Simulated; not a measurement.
Bands of LaSe

```yaml
crystal:
  lattice:
    - [0.00000, 3.02400, 3.02400]
    - [3.02400, 0.00000, 3.02400]
    - [3.02400, 3.02400, 0.00000]
  atoms:
    - { symbol: La, position: [0.00000, 0.00000, 0.00000] }
    - { symbol: Se, position: [0.50000, 0.50000, 0.50000] }
```

Atom numbers follow the list: La1, Se2.

The cell comes from COD entry 1537354, which wasn't checked; take it as a given geometry.

The calculation used an electronic-structure code, DFT, PBE, all-electron LAPW, Dirac equation with spin-orbit coupling.

Sampling and basis: a Γ-centred 9×9×9 k mesh, Fermi–Dirac smearing of 0.01 eV, basis error target 1 meV/atom, no spin polarisation.

Points in fractions of the reciprocal vectors of this cell: Γ (0, 0, 0), X (0.5, 0, 0.5), U (0.625, 0.25, 0.625), K (0.375, 0.375, 0.75), L (0.5, 0.5, 0.5), W (0.5, 0.25, 0.75). The path joins them by straight lines in the order Γ–X–U–K–Γ–L–W–X; legs that retrace an earlier one aren't tabulated. Energies are in eV from the Fermi level.

Metal or insulator at this level of theory?

No gap opens: metallic or semimetallic.

Tabulate bands 51 to 57, counted from the lowest band of the run, along the path.


```tsv
k (1/Å)	point	band 51	band 52	band 53	band 54	band 55	band 56	band 57
0.00	Γ	-2.77	-2.77	0.12	0.12	0.12	0.12	0.22
0.21		-2.86	-2.86	-0.17	-0.17	0.46	0.46	0.52
0.42		-2.98	-2.98	-0.76	-0.76	1.08	1.08	1.14
0.62		-3.00	-3.00	-1.28	-1.28	1.34	1.34	1.36
0.83		-2.94	-2.94	-1.63	-1.63	1.42	1.42	1.45
1.04	X	-2.90	-2.90	-1.75	-1.75	1.45	1.45	1.47
1.11		-2.97	-2.97	-1.66	-1.66	1.44	1.44	1.47
1.19		-3.13	-3.13	-1.45	-1.45	1.43	1.43	1.46
1.26		-3.34	-3.34	-1.16	-1.16	1.41	1.41	1.45
1.33		-3.55	-3.55	-0.81	-0.81	1.37	1.37	1.42
1.41	U	-3.72	-3.72	-0.42	-0.42	1.31	1.31	1.40
1.53		-3.74	-3.74	-0.11	-0.11	1.16	1.16	1.42
1.66		-3.75	-3.75	0.34	0.34	0.82	0.82	1.45
1.79		-3.75	-3.75	0.34	0.34	0.82	0.82	1.45
1.92		-3.74	-3.74	-0.11	-0.11	1.16	1.16	1.42
2.04	K	-3.72	-3.72	-0.42	-0.42	1.31	1.31	1.40
2.26		-3.71	-3.71	0.82	0.82	0.98	0.98	1.25
2.48		-3.57	-3.57	0.50	0.50	0.96	0.96	1.34
2.70		-3.29	-3.29	0.14	0.14	0.57	0.57	1.16
2.92		-2.97	-2.97	0.06	0.06	0.27	0.27	0.51
3.14	Γ	-2.77	-2.77	0.12	0.12	0.12	0.12	0.22
3.32		-3.01	-3.01	0.12	0.12	0.27	0.27	0.33
3.50		-3.50	-3.50	0.15	0.15	0.62	0.62	0.66
3.68		-3.96	-3.96	0.39	0.39	1.03	1.03	1.07
3.86		-4.27	-4.27	0.78	0.78	1.28	1.28	1.31
4.04	L	-4.37	-4.37	1.00	1.00	1.34	1.34	1.37
4.19		-4.31	-4.31	0.95	0.95	1.29	1.29	1.36
4.34		-4.13	-4.13	0.81	0.81	1.10	1.10	1.38
4.48		-3.91	-3.91	0.64	0.64	0.81	0.81	1.42
4.63		-3.72	-3.72	0.52	0.52	0.59	0.59	1.46
4.78	W	-3.63	-3.63	0.48	0.48	0.52	0.52	1.47
4.88		-3.58	-3.58	-0.08	-0.08	0.96	0.96	1.47
4.99		-3.46	-3.46	-0.66	-0.66	1.25	1.25	1.47
5.09		-3.27	-3.27	-1.19	-1.19	1.39	1.39	1.47
5.19		-3.03	-3.03	-1.58	-1.58	1.44	1.44	1.47
5.30	X	-2.90	-2.90	-1.75	-1.75	1.45	1.45	1.47
```

Cost: the run behind this (2 atoms in its input) took 91 s on one thread (processor not recorded). The program was a development build.
